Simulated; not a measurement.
## CaSi3Ir: what changed settings do

All trials start from this input:

```yaml
crystal:
  lattice:
    - [-2.0945033, 2.0945033, 4.94328244]
    - [2.0945033, -2.0945033, 4.94328244]
    - [2.0945033, 2.0945033, -4.94328244]
  atoms:
    - { symbol: Ca, position: [0.99997465, 0.99997465, 0.0] }
    - { symbol: Si, position: [0.40895194, 0.40895194, 0.0] }
    - { symbol: Si, position: [0.25904259, 0.75904259, 0.5] }
    - { symbol: Si, position: [0.75904259, 0.25904259, 0.5] }
    - { symbol: Ir, position: [0.64711824, 0.64711824, 0.0] }
basis:
  ecutwfc: 420
kpoints:
  mp_grid: { grid: [6, 6, 6] }
hamiltonian:
  xc: pbe
scf:
  occupations: { method: gaussian, width: 0.1 }
output:
  forces: true
  stress: true
  eigenvalues: true
```

Command:

```bash
dft run input.yaml --threads 1 --pin off --max-ram 1331MiB --backend cpu --events-out ev --progress --plain --runs-dir out
```

The run converges in 7 SCF iterations on 30 irreducible k-points: pressure 1.73 GPa, largest force 0.134 eV/Å, no gap.

These settings were drawn at random to show what each does; none of the numbers is a converged property of the crystal. Each trial's input is given as a difference from the reference's; energies are extrapolated to zero smearing where there is one, and pressure is positive in compression. Charged cells sit in a uniform background, and their pressures hang on that convention.

Question: Trial 1 (volume scaled):

```diff
 crystal:
   lattice:
-    - [-2.0945033, 2.0945033, 4.94328244]
-    - [2.0945033, -2.0945033, 4.94328244]
-    - [2.0945033, 2.0945033, -4.94328244]
+    - [-1.9948900451, 1.9948900451, 4.7081830473]
+    - [1.9948900451, -1.9948900451, 4.7081830473]
+    - [1.9948900451, 1.9948900451, -4.7081830473]
```

How does this run end?

Answer: The run converges in 7 SCF iterations on 30 irreducible k-points: energy 190 meV per atom above the reference, pressure 27.12 GPa, largest force 1.120 eV/Å, no gap.

Question: Trial 2:

```diff
 kpoints:
-  mp_grid: { grid: [6, 6, 6] }
+  mp_grid: { kspacing: 0.71 }
```

What does the program give?

Answer: The run converges in 7 SCF iterations on 6 irreducible k-points: energy 26.5 meV per atom below the reference, pressure 2.38 GPa, largest force 0.582 eV/Å, no gap.

Question: Trial 3:

```diff
 kpoints:
-  mp_grid: { grid: [6, 6, 6] }
+  mp_grid: { grid: [2, 2, 2], shift: [0.25, 0.25, 0.25] }
 scf:
-  occupations: { method: gaussian, width: 0.1 }
+  occupations: { method: fermi_dirac }
+  mixing: { beta: 0.55 }
+  max_iter: 78
```

What happens?

Answer: The run converges in 9 SCF iterations on 2 irreducible k-points: energy 134 meV per atom above the reference, pressure 1.99 GPa, largest force 1.775 eV/Å, no gap.

Question: Trial 4:

```diff
-basis:
-  ecutwfc: 420
+basis: {}
 kpoints:
-  mp_grid: { grid: [6, 6, 6] }
+  mp_grid: { kspacing: 1.5 }
 scf:
+  n_extra_bands: 2
+  max_iter: 40
 output:
-  eigenvalues: true
+  eigenvalues: false
+relax:
+  adjacent_minimum: "off"
+  f_tol: 0.008
+  max_steps: 5
+  cell: {}
```

What happens?

Answer: The relaxation ends after 6 steps and 40 SCF iterations, 54.1 meV per atom in free energy under its start, at 17.48 Å³/atom: energy 103 meV per atom below the reference, pressure 0.00 GPa, largest force 0.003 eV/Å.

Question: Trial 5 (volume scaled):

```diff
 crystal:
   lattice:
-    - [-2.0945033, 2.0945033, 4.94328244]
-    - [2.0945033, -2.0945033, 4.94328244]
-    - [2.0945033, 2.0945033, -4.94328244]
+    - [-2.1288455235, 2.1288455235, 5.0243342627]
+    - [2.1288455235, -2.1288455235, 5.0243342627]
+    - [2.1288455235, 2.1288455235, -5.0243342627]
 kpoints:
-  mp_grid: { grid: [6, 6, 6] }
+  mp_grid: { grid: [2, 2, 2] }
 scf:
-  occupations: { method: gaussian, width: 0.1 }
+  occupations: { method: gaussian, width: 0.11 }
```

What happens?

Answer: The run converges in 7 SCF iterations on 4 irreducible k-points: energy 40.0 meV per atom below the reference, pressure -4.35 GPa, largest force 1.870 eV/Å, no gap.

Question: Trial 6:

```diff
 scf:
-  occupations: { method: gaussian, width: 0.1 }
+  occupations: { method: cold, width: 0.047 }
```

How does this run end?

Answer: The run converges in 7 SCF iterations on 30 irreducible k-points: energy 0.19 meV per atom above the reference, pressure 1.77 GPa, largest force 0.141 eV/Å, no gap.

Question: Trial 7 (left-handed cell):

```diff
 crystal:
   lattice:
-    - [-2.0945033, 2.0945033, 4.94328244]
-    - [2.0945033, -2.0945033, 4.94328244]
-    - [2.0945033, 2.0945033, -4.94328244]
+    - [2.0945033, -2.0945033, 4.94328244]
+    - [-2.0945033, 2.0945033, 4.94328244]
+    - [2.0945033, 2.0945033, -4.94328244]
   atoms:
+    - { symbol: Si, position: [0.75904259, 0.25904259, 0.5] }
-    - { symbol: Si, position: [0.75904259, 0.25904259, 0.5] }
 basis:
-  ecutwfc: 420
+  ecutwfc: 300
 kpoints:
-  mp_grid: { grid: [6, 6, 6] }
+  mp_grid: { kspacing: 0.72 }
 scf:
+  lower_state_search: "off"
+  max_iter: 71
```

What happens?

Answer: The run converges in 7 SCF iterations on 6 irreducible k-points: energy 24.6 meV per atom above the reference, pressure 2.57 GPa, largest force 0.580 eV/Å, no gap. It warns that the cutoff lies under the recommended one, 420 eV for these potentials.

Question: Trial 8 (origin moved):

```diff
 crystal:
   atoms:
-    - { symbol: Ca, position: [0.99997465, 0.99997465, 0.0] }
-    - { symbol: Si, position: [0.40895194, 0.40895194, 0.0] }
-    - { symbol: Si, position: [0.25904259, 0.75904259, 0.5] }
-    - { symbol: Si, position: [0.75904259, 0.25904259, 0.5] }
-    - { symbol: Ir, position: [0.64711824, 0.64711824, 0.0] }
+    - { symbol: Ca, position: [1.49397465, 1.78897465, 0.998] }
+    - { symbol: Si, position: [0.90295194, 1.19795194, 0.998] }
+    - { symbol: Si, position: [0.75304259, 1.54804259, 1.498] }
+    - { symbol: Si, position: [1.25304259, 1.04804259, 1.498] }
+    - { symbol: Ir, position: [1.14111824, 1.43611824, 0.998] }
 basis:
+  xc_grid: 1
 kpoints:
-  mp_grid: { grid: [6, 6, 6] }
+  mp_grid: { grid: [1, 1, 1] }
 scf:
+  n_extra_bands: 12
+  mixing: { ndim: 6, q_tf: 0.71 }
+  max_iter: 72
 output:
+  dos: { method: smearing }
```

What happens?

Answer: The run converges in 11 SCF iterations on 1 irreducible k-point: energy 978 meV per atom above the reference, pressure 8.05 GPa, largest force 2.754 eV/Å, no gap.

Question: Trial 9:

```diff
 crystal:
+  symmetry: { time_reversal: false }
+total_charge: 12
 basis:
-  ecutwfc: 420
+  ecutwfc: 300
 kpoints:
-  mp_grid: { grid: [6, 6, 6] }
+  mp_grid: { grid: [2, 2, 2], shift: [0.5, 0.5, 0.5] }
 scf:
-  occupations: { method: gaussian, width: 0.1 }
+  occupations: { method: gaussian, width: 0.012 }
+  eigensolver: { real_solve: false }
+  max_iter: 91
```

What does the program give?

Answer: The program refuses the input:

```text
Error: inconsistent input (crystal.symmetry.time_reversal, crystal.symmetry.detect): time_reversal: false is refused where crystal.symmetry.detect is not typed false — with detection left on, false cannot take time reversal from the run: detection, or the section that takes its place, decides whether it is kept …
```

Next try, with these keys changed back:

```diff
 crystal:
-  symmetry: { time_reversal: false }
```

The run converges in 15 SCF iterations on 3 irreducible k-points: pressure 121 GPa (with the neutralising background of the charged cell), largest force 3.175 eV/Å, no gap. It warns that the cutoff lies under the recommended one, 420 eV for these potentials.

Question: Trial 10:

```diff
+total_charge: -2
 kpoints:
-  mp_grid: { grid: [6, 6, 6] }
+  mp_grid: { kspacing: 1.3 }
 hamiltonian:
+  hubbard: { sites: [{ species: Ir, l: d, u_eff: 4.3 }] }
 scf:
-  occupations: { method: gaussian, width: 0.1 }
+  occupations: { method: fermi_dirac, width: 0.069 }
```

What happens?

Answer: The run converges in 10 SCF iterations on 4 irreducible k-points: pressure -15.59 GPa (with the neutralising background of the charged cell), largest force 2.073 eV/Å, no gap. It warns that the count of filled bands differs between k-points. Under a U the state reached may not be the lowest.

Question: Trial 11:

```diff
-basis:
-  ecutwfc: 420
+basis: {}
 hamiltonian:
-  xc: pbe
+  xc: blyp
```

How does this run end?

Answer: The run converges in 8 SCF iterations on 30 irreducible k-points: pressure 7.02 GPa, largest force 0.247 eV/Å, no gap. Forces of BLYP on these PAW sets can be off by 10 %.

Question: Trial 12:

```diff
 basis:
-  ecutwfc: 420
+  ecutrho_ratio: 4
 kpoints:
-  mp_grid: { grid: [6, 6, 6] }
+  mp_grid: { grid: [2, 1, 1] }
 hamiltonian:
-  xc: pbe
+  xc: revpbe
```

What happens?

Answer: The run converges in 8 SCF iterations on 2 irreducible k-points: pressure 6.37 GPa, largest force 3.448 eV/Å, no gap. It warns that the mesh lowers the symmetry. Forces of revPBE on these PAW sets can be off by 10 %.

Wall times with 5 atoms in the input, where recorded: revPBE single point, 2.6 s; PBE single point (9 runs), 2.1 to 12 s each; PBE+U single point, 6.8 s; PBE cell relaxation, 13 s; BLYP single point, 14 s. They ran on one thread (processor not recorded). This isn't a like-for-like benchmark. The program was a development build.
